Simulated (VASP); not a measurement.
# SnSb (Fm-3m) in VASP: a series of runs

The runs below take SnSb through single point, relaxation of cell and atoms, with PBE.

Everything below comes from runs of VASP 6.6.1. Logs are shortened: lines on timing, memory, paths and dates and some standing lists are left out, and cuts for length are marked.

## 1. The structure

It takes space group Fm-3m (No. 225, cubic). Conventional cell: a = 6.130 Å, b = 6.130 Å, c = 6.130 Å, α = 90.00°, β = 90.00°, γ = 90.00°. Sn (site symmetry m-3m) is surrounded by 6 Sb at 3.06 Å. Around Sb (site symmetry m-3m) lie 6 Sn at 3.06 Å.

Measurements of this composition are mostly on another form, of space group No. 166.

## 2. Single point, PBE

INCAR

```
PREC = Accurate ; ENCUT = 520
EDIFF = 1E-6 ; ISMEAR = 0
SIGMA = 0.1 ; LREAL = F
LASPH = T ; NELM = 100
ALGO = Normal ; ISIF = 2
LWAVE = F ; LCHARG = F
GGA = PE ; NBANDS = 16
```

KPOINTS

```
regular mesh
0
Gamma
  6 6 6
```

POSCAR

```
SnSb
1.0
    0.0000000000      3.0650000000      3.0650000000
    3.0650000000      0.0000000000      3.0650000000
    3.0650000000      3.0650000000      0.0000000000
Sn Sb
1 1
Direct
    0.0000000000      0.0000000000      0.0000000000
    0.5000000000      0.5000000000      0.5000000000
```

Potentials or basis: VASP PAW PBE potentials, release 64 (Sn_d, Sb).

Launch:

```sh
> cat potpaw_PBE.64/Sn_d/POTCAR potpaw_PBE.64/Sb/POTCAR > POTCAR
> mpirun -np 1 vasp_std > vasp.out
```

OUTCAR:

```text
PREC = Accurate
   ENCUT = 520
   EDIFF = 1E-6
   ISMEAR = 0
   LREAL = F
   LASPH = T
   NELM = 100
   ISIF = 2
   GGA = PE

 ion  position               nearest neighbor table
   1  0.000  0.000  0.000-   2 3.06   2 3.06   2 3.06   2 3.06   2 3.06   2 3.06
   2  0.500  0.500  0.500-   1 3.06   1 3.06   1 3.06   1 3.06   1 3.06   1 3.06

  LATTYP: Found a face centered cubic cell.
 ALAT       =     6.1300000000

  Lattice vectors:

 A1 = (   0.0000000000,   3.0650000000,   3.0650000000)
 A2 = (   3.0650000000,   0.0000000000,   3.0650000000)
 A3 = (   3.0650000000,   3.0650000000,   0.0000000000)

Analysis of symmetry for initial positions (statically):
=====================================================================
 Subroutine PRICEL returns:
 Original cell was already a primitive cell.

 Routine SETGRP: Setting up the symmetry group for a
 face centered cubic supercell.

 Subroutine GETGRP returns: Found 48 space group operations
 (whereof 48 operations were pure point group operations)
 out of a pool of 48 trial point group operations.

The static configuration has the point symmetry O_h .

Analysis of symmetry for dynamics (positions and initial velocities):
=====================================================================
 Subroutine PRICEL returns:
 Original cell was already a primitive cell.

 Routine SETGRP: Setting up the symmetry group for a
 face centered cubic supercell.

 Subroutine GETGRP returns: Found 48 space group operations
 (whereof 48 operations were pure point group operations)
 out of a pool of 48 trial point group operations.

The dynamic configuration has the point symmetry O_h .

 Subroutine INISYM returns: Found 48 space group operations
 (whereof 48 operations are pure point group operations),
 and found     1 'primitive' translations

----------------------------------------------------------------------------------------

                                     Primitive cell

  volume of cell :      57.5866

  direct lattice vectors                    reciprocal lattice vectors
     0.000000000  3.065000000  3.065000000    -0.163132137  0.163132137  0.163132137
     3.065000000  0.000000000  3.065000000     0.163132137 -0.163132137  0.163132137
     3.065000000  3.065000000  0.000000000     0.163132137  0.163132137 -0.163132137

  length of vectors
     4.334564569  4.334564569  4.334564569     0.282553150  0.282553150  0.282553150

  position of ions in fractional coordinates (direct lattice)
     0.000000000  0.000000000  0.000000000
     0.500000000  0.500000000  0.500000000

  ion indices of the primitive-cell ions
   primitive index   ion index
                 1           1
                 2           2

----------------------------------------------------------------------------------------

 KPOINTS: regular mesh

Automatic generation of k-mesh.
 Grid dimensions read from file:
 generate k-points for:    6    6    6

 Generating k-lattice:

  Cartesian coordinates                     Fractional coordinates (reciprocal lattice)
    -0.027188690  0.027188690  0.027188690     0.166666667  0.000000000  0.000000000
     0.027188690 -0.027188690  0.027188690     0.000000000  0.166666667  0.000000000
     0.027188690  0.027188690 -0.027188690     0.000000000  0.000000000  0.166666667

  Length of vectors
     0.047092192  0.047092192  0.047092192

  Shift w.r.t. Gamma in fractional coordinates (k-lattice)
     0.000000000  0.000000000  0.000000000

 Subroutine IBZKPT returns following result:
 ===========================================

 Found     16 irreducible k-points:

 Following reciprocal coordinates:
            Coordinates               Weight
  0.000000  0.000000  0.000000      1.000000
  0.166667  0.000000  0.000000      8.000000
  0.333333  0.000000  0.000000      8.000000
  0.500000  0.000000  0.000000      4.000000
  0.166667  0.166667  0.000000      6.000000
  0.333333  0.166667  0.000000     24.000000
[... 8 lines left out ...]
 -0.333333  0.333333  0.166667     24.000000
 -0.333333  0.500000  0.166667     12.000000
   k-points           NKPTS =     16   k-points in BZ     NKDIM =     16   number of bands    NBANDS=     16
   number of dos      NEDOS =    301   number of ions     NIONS =      2
   total plane-waves  NPLWV =  32768
   dimension x,y,z NGX =    32 NGY =   32 NGZ =   32
   dimension x,y,z NGXF=    64 NGYF=   64 NGZF=   64
   ions per type =               1   1
   NGX,Y,Z   is equivalent  to a cutoff of  12.27, 12.27, 12.27 a.u.
   NGXF,Y,Z  is equivalent  to a cutoff of  24.55, 24.55, 24.55 a.u.
 SYSTEM =  unknown system
   PREC   = accura    normal or accurate (medium, high low for compatibility)
   ISTART =      0    job   : 0-new  1-cont  2-samecut
   ICHARG =      2    charge: 1-file 2-atom 10-const
   ISPIN  =      1    spin polarized calculation?
   LNONCOLLINEAR =      F non collinear calculations
   LSORBIT =      F    spin-orbit coupling
   LASPH  =      T    aspherical Exc in radial PAW
   ENCUT  =  520.0 eV  38.22 Ry    6.18 a.u.   8.06  8.06  8.06*2*pi/ulx,y,z
   NELM   =    100;   NELMIN=  2; NELMDL= -5     # of ELM steps
   EDIFF  = 0.1E-05   stopping-criterion for ELM
   LREAL  =      F    real-space projection
   EDIFFG = 0.1E-04   stopping-criterion for IOM
   NSW    =      0    number of steps for IOM
   IBRION =     -1    ionic relax: 0-MD 1-quasi-New 2-CG
   NFREE  =      0    steps in history (QN), initial steepest desc. (CG)
   ISIF   =      2    stress and relaxation
   ISYM   =      2    0-nonsym 1-usesym 2-fastsym
   POTIM  = 0.5000    time-step for ionic-motion
   TEBEG  =    0.0;   TEEND  =   0.0 temperature during run
   PSTRESS=    0.0 pullay stress
   NELECT =      19.0000    total number of electrons
   NUPDOWN=      -1.0000    fix difference up-down
   EMIN   =  10.00;   EMAX   =-10.00  energy-range for DOS
   EFERMI =   0.00;   METHOD = LEGACY
   ISMEAR =     0;   SIGMA  =   0.10  broadening in eV -4-tet -1-fermi 0-gaus
   EFERMI_NEDOS =   21; number of points for ismear=-14 and -15
   IALGO  =     38    algorithm
   IMIX   =      4    mixing-type and parameters
     AMIX     =   0.40;   BMIX     =  1.00
     AMIX_MAG =   1.60;   BMIX_MAG =  1.00
  volume/ion in A,a.u.               =      28.79       194.31
  Fermi-wavevector in a.u.,A,eV,Ry     =   1.131233  2.137721 17.411226  1.279689
  Thomas-Fermi vector in A             =   2.267932
   LORBIT       =      0    0 simple, 1 ext, 2 COOP (PROOUT), +10 PAW based schemes
   GGA     = PE    functional components
   LHFCALC =     F    Hartree Fock is set to
   AEXX    =    0.0000 exact exchange contribution
   IVDW    =     0    specifies the selected vdW correction
   LEPSILON=     F    determine dielectric tensor
   LRPA    =     F    only Hartree local field effects (RPA)
 non-spin polarized calculation
 Gauss-broadening in eV      SIGMA  =   0.10
  energy-cutoff  :      520.00
  volume of cell :       57.59
 maximum number of plane-waves:      1572
   NGX = 17   NGY = 17   NGZ = 17

 number of electron      18.9999989 magnetization

 Free energy of the ion-electron system (eV)
  ---------------------------------------------------
  ext. energy  EPLUGINS =         0.00000000
  ---------------------------------------------------
  free energy    TOTEN  =        -7.97406982 eV

  energy without entropy =       -7.96665556  energy(sigma->0) =       -7.97036269

 E-fermi :   7.1458     XC(G=0):  -9.8691

 val. band max:        7.1207803784   @ k =   0.5000   0.0000   0.0000
 cond. band min:       7.3730399899   @ k =  -0.1667   0.1667   0.0000
 fundamental gap:      0.2522596115
 Fermi energy:         7.1457776648

 k-point     1 :       0.0000    0.0000    0.0000
  band No.  band energies     occupation
      1     -14.1180      2.00000
      2     -14.1180      2.00000
      3     -14.1034      2.00000
      4     -14.1034      2.00000
      5     -14.1034      2.00000
      6      -4.4203      2.00000
[... 8 lines left out ...]
     15      12.7007      0.00000
     16      12.7007      0.00000

 k-point     2 :       0.1667    0.0000    0.0000
  band No.  band energies     occupation
      1     -14.1198      2.00000
      2     -14.1198      2.00000
      3     -14.1029      2.00000
      4     -14.1013      2.00000
      5     -14.1013      2.00000
      6      -4.1088      2.00000
[... 8 lines left out ...]
     15      13.3053      0.00000
     16      13.3053      0.00000

 k-point     3 :       0.3333    0.0000    0.0000
  band No.  band energies     occupation
      1     -14.1239      2.00000
      2     -14.1239      2.00000
      3     -14.1020      2.00000
      4     -14.0965      2.00000
      5     -14.0965      2.00000
      6      -3.2072      2.00000
[... 8 lines left out ...]
     15      14.9568      0.00000
     16      14.9568      0.00000

 k-point     4 :       0.5000    0.0000    0.0000
  band No.  band energies     occupation
      1     -14.1260      2.00000
      2     -14.1260      2.00000
      3     -14.1016      2.00000
      4     -14.0940      2.00000
      5     -14.0940      2.00000
      6      -2.2273      2.00000
[... 8 lines left out ...]
     15      17.1582      0.00000
     16      17.1588      0.00000

 k-point     5 :       0.1667    0.1667    0.0000
  band No.  band energies     occupation
      1     -14.1239      2.00000
      2     -14.1164      2.00000
      3     -14.1048      2.00000
      4     -14.0998      2.00000
      5     -14.0998      2.00000
      6      -4.0061      2.00000
[... 8 lines left out ...]
     15      14.2374      0.00000
     16      14.2374      0.00000

 k-point     6 :       0.3333    0.1667    0.0000
  band No.  band energies     occupation
      1     -14.1287      2.00000
      2     -14.1178      2.00000
      3     -14.1043      2.00000
      4     -14.0965      2.00000
      5     -14.0953      2.00000
      6      -3.3051      2.00000
[... 8 lines left out ...]
     15      15.7079      0.00000
     16      15.8894      0.00000

 k-point     7 :       0.5000    0.1667    0.0000
  band No.  band energies     occupation
      1     -14.1296      2.00000
      2     -14.1222      2.00000
      3     -14.1012      2.00000
      4     -14.0952      2.00000
      5     -14.0928      2.00000
      6      -2.2115      2.00000
[... 8 lines left out ...]
     15      16.8331      0.00000
     16      17.1734      0.00000

 k-point     8 :      -0.3333    0.1667    0.0000
  band No.  band energies     occupation
      1     -14.1258      2.00000
      2     -14.1248      2.00000
      3     -14.1002      2.00000
      4     -14.0956      2.00000
      5     -14.0951      2.00000
      6      -2.5663      2.00000
[... 8 lines left out ...]
     15      14.7988      0.00000
     16      16.4827      0.00000

 k-point     9 :      -0.1667    0.1667    0.0000
  band No.  band energies     occupation
      1     -14.1236      2.00000
      2     -14.1208      2.00000
      3     -14.1023      2.00000
      4     -14.0994      2.00000
      5     -14.0975      2.00000
      6      -3.5994      2.00000
[... 8 lines left out ...]
     15      13.4398      0.00000
     16      15.8092      0.00000

 k-point    10 :       0.3333    0.3333    0.0000
  band No.  band energies     occupation
      1     -14.1358      2.00000
      2     -14.1131      2.00000
      3     -14.1077      2.00000
      4     -14.0921      2.00000
      5     -14.0921      2.00000
      6      -2.8495      2.00000
[... 8 lines left out ...]
     15      16.4537      0.00000
     16      17.4799      0.00000

 k-point    11 :       0.5000    0.3333    0.0000
  band No.  band energies     occupation
      1     -14.1375      2.00000
      2     -14.1148      2.00000
      3     -14.1062      2.00000
      4     -14.0908      2.00000
      5     -14.0898      2.00000
      6      -2.0234      2.00000
[... 8 lines left out ...]
     15      17.3135      0.00000
     16      17.7027      0.00000

 k-point    12 :      -0.3333    0.3333    0.0000
  band No.  band energies     occupation
      1     -14.1324      2.00000
      2     -14.1203      2.00000
      3     -14.1007      2.00000
      4     -14.0946      2.00000
      5     -14.0917      2.00000
      6      -1.7249      2.00000
[... 8 lines left out ...]
     15      15.4748      0.00000
     16      15.6689      0.00000

 k-point    13 :       0.5000    0.5000    0.0000
  band No.  band energies     occupation
      1     -14.1418      2.00000
      2     -14.1114      2.00000
      3     -14.1091      2.00000
      4     -14.0880      2.00000
      5     -14.0880      2.00000
      6      -1.8473      2.00000
[... 8 lines left out ...]
     15      17.5605      0.00000
     16      18.7378      0.00000

 k-point    14 :       0.5000    0.3333    0.1667
  band No.  band energies     occupation
      1     -14.1320      2.00000
      2     -14.1187      2.00000
      3     -14.1032      2.00000
      4     -14.0946      2.00000
      5     -14.0922      2.00000
      6      -2.4853      2.00000
[... 8 lines left out ...]
     15      16.4766      0.00000
     16      16.5017      0.00000

 k-point    15 :      -0.3333    0.3333    0.1667
  band No.  band energies     occupation
      1     -14.1321      2.00000
      2     -14.1206      2.00000
      3     -14.0991      2.00000
      4     -14.0977      2.00000
      5     -14.0901      2.00000
      6      -1.7179      2.00000
[... 8 lines left out ...]
     15      14.0773      0.00000
     16      18.1536      0.00000

 k-point    16 :      -0.3333    0.5000    0.1667
  band No.  band energies     occupation
      1     -14.1367      2.00000
      2     -14.1165      2.00000
      3     -14.1041      2.00000
      4     -14.0935      2.00000
      5     -14.0880      2.00000
      6      -1.6061      2.00000
[... 8 lines left out ...]
     15      15.9092      0.00000
     16      18.8508      0.00000

------------------------ aborting loop because EDIFF is reached ----------------------------------------

  FORCE on cell =-STRESS in cart. coord.  units (eV):
  Direction    XX          YY          ZZ          XY          YZ          ZX
  --------------------------------------------------------------------------------------
  -------------------------------------------------------------------------------------
  Total        0.5261301      0.5261301      0.5261301      0.0000000      0.0000000     -0.0000000
  in kB       14.6380176     14.6380176     14.6380176      0.0000000      0.0000000     -0.0000000
  external PRESSURE =      14.6380176 kB  Pullay stress =       0.0000000 kB

 VOLUME and BASIS-vectors are now :
 -----------------------------------------------------------------------------
  energy-cutoff  :      520.00
  volume of cell :       57.59
      direct lattice vectors                 reciprocal lattice vectors
     0.000000000  3.065000000  3.065000000    -0.163132137  0.163132137  0.163132137
     3.065000000  0.000000000  3.065000000     0.163132137 -0.163132137  0.163132137
     3.065000000  3.065000000  0.000000000     0.163132137  0.163132137 -0.163132137

 POSITION                                       TOTAL-FORCE (eV/Angst)
 -----------------------------------------------------------------------------------
      0.00000      0.00000      0.00000        -0.000000     -0.000000      0.000000
      3.06500      3.06500      3.06500         0.000000      0.000000     -0.000000
 -----------------------------------------------------------------------------------
    total drift:                                0.000000     -0.000000     -0.000000

  FREE ENERGIE OF THE ION-ELECTRON SYSTEM (eV)
  ---------------------------------------------------
  free  energy   TOTEN  =        -7.9740698244 eV

  energy  without entropy=       -7.9666555616  energy(sigma->0) =       -7.97036269
```

It took 9.9 s on 1 thread of Intel Xeon Platinum 8259CL at 2.50GHz (Skylake/Cascade Lake), shared host; peak memory 0.18 GiB.

Results:

```yaml
Free_energy: -7.9741 eV
Pressure: 1.5 GPa
Band_gap_on_the_k_mesh: none (metal or under the smearing width)
```

Spin-orbit coupling is left out, which matters for the levels of Sb.

## 3. Relaxation of cell and atoms, PBE (cell and atoms relaxed tightly for response)

INCAR

```
  PREC = Accurate
  ENCUT = 600
  EDIFF = 1E-6
  ISMEAR = -1
  SIGMA = 0.15
  LREAL = F
  LASPH = T
  NELM = 100
  ALGO = Fast
  ISIF = 3
  LWAVE = F
  LCHARG = F
  GGA = PE
  IBRION = 2
  NSW = 80
  EDIFFG = -0.001
```

KPOINTS

```
regular mesh
0
Gamma
  12 12 12
```

POSCAR

```
SnSb
1.0
    0.0000000000      3.0951631730      3.0951631730
    3.0951631730      0.0000000000      3.0951631730
    3.0951631730      3.0951631730      0.0000000000
Sn Sb
1 1
Direct
    0.0000000000      0.0000000000      0.0000000000
    0.5000000000      0.5000000000      0.5000000000
```

Potentials or basis: VASP PAW PBE potentials, release 64 (Sn_d, Sb).

Launch:

```sh
> cat potpaw_PBE.64/Sn_d/POTCAR potpaw_PBE.64/Sb/POTCAR > POTCAR
> mpirun -np 1 vasp_std > vasp.out
```

It took 86 s on 1 thread of Intel Xeon Platinum 8559C (Emerald Rapids), shared host; peak memory 0.27 GiB.

It converged, with:

```
Free energy                            : -8.0161 eV
Relaxed volume                         : 29.73 Å³/atom
Relaxed cell                           : a = 4.381 Å, b = 4.381 Å, c = 4.381 Å, α = 60.00°, β = 60.00°, γ = 60.00°
Space group after relaxing (to 0.05 Å) : Fm-3m (No. 225)
Energy gained by relaxing              : 0.0 meV/atom
Ionic steps                            : 5
Pressure after relaxing                : 0.0 GPa
Band gap on the k mesh                 : none (metal or under the smearing width)
```

Final structure:
```yaml
crystal:
  lattice:
    - [0.00000, 3.09786, 3.09786]
    - [3.09786, 0.00000, 3.09786]
    - [3.09786, 3.09786, 0.00000]
  atoms:
    - { symbol: Sn, position: [0.00000, 0.00000, 0.00000] }
    - { symbol: Sb, position: [0.50000, 0.50000, 0.50000] }
```

Levels at points of the mesh, in eV from the Fermi level:
```tsv
k point	band 7	band 8	band 9	band 10	band 11	band 12	band 13
(0.00, 0.00, 0.00)	-2.62	-0.76	-0.76	-0.76	4.46	4.46	4.46
(0.50, 0.00, 0.00)	-7.91	-0.16	-0.16	0.92	0.92	1.21	1.51
(0.50, 0.50, 0.00)	-5.56	-4.94	-2.78	-2.78	2.62	6.61	6.61
```

The run has no spin-orbit coupling, so splittings on Sb are missing.
